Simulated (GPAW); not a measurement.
Crystal: SnS2 (Berndtite-2T).

```
Sn S
1.0
     3.63900    0.00000    0.00000
    -1.81950    3.15147    0.00000
     0.00000    0.00000    5.86800
Sn S
1 2
Direct
  0.00000 0.00000 0.00000
  0.66667 0.33333 0.75000
  0.33333 0.66667 0.25000
```

Program: GPAW 26.7.0. Alike in all runs: potentials or basis GPAW PAW data sets (gpaw-data 1.2.1), pw; cell as given.

Order these runs on this cell by their band gap on the k mesh, lowest first.
A. level HSE06; spin off; k mesh 3 × 3 × 2; cutoff (eV) 450; smearing fermi-dirac 0.05 eV; maxiter 60; mesh quality coarse
B. level r2SCAN; spin SOC, no magnetisation; k mesh 6 × 6 × 3; cutoff (eV) 600; smearing fermi-dirac 0.05 eV; maxiter 150; band path GMKGALHA,LM,KH; band points 80; spin axis theta (degrees) 90; spin axis phi (degrees) 45; mesh quality not flagged
C. level TASK; spin SOC, no magnetisation; k mesh 6 × 6 × 3; cutoff (eV) 600; smearing fermi-dirac 0.05 eV; maxiter 150; band path GMKGALHA,LM,KH; band points 60; spin axis theta (degrees) 0; spin axis phi (degrees) 0; mesh quality not flagged
D. level revTPSS; spin off; k mesh 4 × 4 × 3; cutoff (eV) 510; smearing fermi-dirac 0.01 eV; maxiter 150; mesh quality coarse

D (1.53 eV), B (1.75 eV), C (2.19 eV), A (2.81 eV).

Caveats: some runs use coarse meshes; spin-orbit coupling was added after a scalar SCF, so levels and gaps hold it while energy, forces, pressure and moments don't (some runs); this program's spin-orbit splittings come out too wide for heavy elements (some runs); spin-orbit coupling is left out, which moves the levels of the heavy elements (some runs); an odd mesh through Γ misses points on the zone boundary, where band edges often lie (some runs).

A k mesh can miss the band edges, odd and even meshes differently.

Time and hardware: 4 timed runs behind this (inputs of 3 atoms) took 21 s to 16 min of wall time each, on one thread of various AMD EPYC and Arm Neoverse processors. Among them: r2SCAN band structure, 3.1 min; TASK band structure, 3.2 min; HSE06 single point, 16 min. This isn't a like-for-like benchmark. The hosts were shared with other jobs.
